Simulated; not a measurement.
Orbital-resolved density of states of Hf

```
CELL_PARAMETERS angstrom
3.19238 0.00000 0.00000
-1.59619 2.76469 0.00000
0.00000 0.00000 5.04504
ATOMIC_POSITIONS crystal
Hf 0.33333 0.66667 0.25000
Hf 0.66667 0.33333 0.75000
```

Atoms are numbered in the order listed.

The cell is the one relaxed in the Materials Project (mp-103), not relaxed further here; entries there can be hypothetical.

Spin–orbit coupling is left out, though it moves levels of the heavy atoms by tenths of an eV or more.

These are results of an electronic-structure code, DFT, r2SCAN, all-electron LAPW, scalar-relativistic, not measurements.

Settings: a Γ-centred 12×12×7 k mesh, Fermi–Dirac smearing of 0.05 eV, basis error target 0.5 meV/atom, no spin polarisation.

States per eV for one atom of each kind, in 0.4 eV bins named by their centres, from the Fermi level, projected on a minimal set of Löwdin-orthogonalised atomic shells; orbitals are real harmonics on the Cartesian axes, equal curves share a column, and empty bins are left out, as is all above 5.0 eV, near the top of the computed bands.

Hf1 4f:

```
# E all fz3 fxz2=fyz2 fz(x2-y2)=fxyz fx(x2-3y2) fy(3x2-y2)
-12.3 16.47 2.77 3.46 2.53 0.83 0.88
-11.9 18.51 2.22 1.53 2.47 4.17 4.11
```

Hf1 5d:

```
# E all dz2 dxz=dyz dx2-y2=dxy
-12.3 0.01 0.00 0.00 0.00
-6.3 0.01 0.00 0.00 0.00
-5.9 0.01 0.00 0.00 0.00
-5.5 0.02 0.00 0.00 0.00
-5.1 0.04 0.01 0.01 0.01
-4.7 0.07 0.02 0.01 0.01
-4.3 0.13 0.03 0.02 0.03
-3.9 0.30 0.07 0.06 0.06
-3.5 0.44 0.09 0.09 0.08
-3.1 0.49 0.09 0.11 0.09
-2.7 0.68 0.12 0.13 0.15
-2.3 0.78 0.12 0.21 0.12
-1.9 0.69 0.11 0.17 0.12
-1.5 0.89 0.24 0.13 0.19
-1.1 1.37 0.41 0.18 0.30
-0.7 0.99 0.21 0.12 0.27
-0.3 0.49 0.11 0.06 0.13
0.1 0.66 0.16 0.13 0.12
0.5 1.40 0.40 0.34 0.16
0.9 1.43 0.33 0.32 0.23
1.3 1.08 0.14 0.22 0.25
1.7 1.36 0.18 0.30 0.29
2.1 0.94 0.06 0.21 0.23
2.5 0.49 0.03 0.12 0.11
2.9 0.54 0.06 0.13 0.11
3.3 0.62 0.09 0.15 0.11
3.7 0.57 0.11 0.11 0.11
4.1 0.59 0.12 0.11 0.13
4.5 0.68 0.13 0.12 0.15
```

Hf1 6s:

```
# E all
-7.5 0.03
-7.1 0.06
-6.7 0.08
-6.3 0.10
-5.9 0.12
-5.5 0.13
-5.1 0.14
-4.7 0.16
-4.3 0.18
-3.9 0.22
-3.5 0.20
-3.1 0.15
-2.7 0.12
-2.3 0.06
-1.9 0.03
-1.5 0.04
-1.1 0.08
-0.7 0.05
-0.3 0.03
0.1 0.03
0.5 0.08
0.9 0.10
1.3 0.06
1.7 0.04
2.1 0.02
2.5 0.01
2.9 0.01
3.3 0.01
3.7 0.01
4.1 0.02
4.5 0.03
```

Time and hardware: the run behind this (2 atoms in its input) took 62 s of wall time on one thread of Arm Neoverse V1, with a peak memory of 0.56 GiB. The command was `dft run input.yaml --threads 1 --pin off --max-ram 2048MiB --backend cpu --events-out ev --progress --plain --runs-dir out`. The host was shared, and the program was a development build.
